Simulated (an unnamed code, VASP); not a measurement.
One calculation of Ni3Ge, two programs

```
Ni Ge
1.0
     3.53033    0.00000    0.00000
     0.00000    3.53033    0.00000
     0.00000    0.00000    3.53033
Ni Ge
3 1
Direct
  0.50000 0.00000 0.50000
  0.00000 0.50000 0.50000
  0.50000 0.50000 0.00000
  0.00000 0.00000 0.00000
```

The cell comes from a database or a generator and needn't be the stable form of this composition.

Alike in both runs: task single point; functional PBE; k mesh 12 × 12 × 12; occupations gaussian, width 0.1 eV; no spin polarisation.

|  | VASP | unnamed code |
| --- | --- | --- |
| version | VASP 6.6.1 | unnamed code |
| potentials or method | VASP PAW PBE potentials, release 64 (Ni, Ge_d) | scalar-relativistic, plane waves, PAW |
| plane-wave cutoff (eV) | 520 | 420 |
| valence electrons in the cell | 44 | 68 |

```csv
,VASP,unnamed code,unnamed code less VASP
gap on the k mesh at the Fermi level (eV),none,none,-
pressure (GPa),8.7,8.4,-0.28
```

A gap of «none» marks a metal or a gap that the smearing closes. The functional is the same, so the differences come from potentials, cutoffs and numerics. The two sets of potentials don't hold the same shells in valence.

Spin polarisation is off, so any magnetic state and its effect on volume and gap are missing.

Run times:

|  | VASP | unnamed code |
| --- | --- | --- |
| wall time | not given | 8.3 s |
| run on | 1 core | 1 thread |
| processor | Intel Xeon 6975P-C (Granite Rapids) | Intel Xeon Platinum 8259CL (Skylake/Cascade Lake) |
| launch command | `mpirun -np 1 vasp_std > vasp.out` | `dft run input.yaml --threads 1 --pin off --max-ram 2560MiB --backend cpu --events-out ev --progress --plain --runs-dir out` |

Each time is that of a single run on a host shared with other jobs, which can slow it. A time includes anything else that the run computed. The unnamed code was a development build. These times show the scale of the cost.
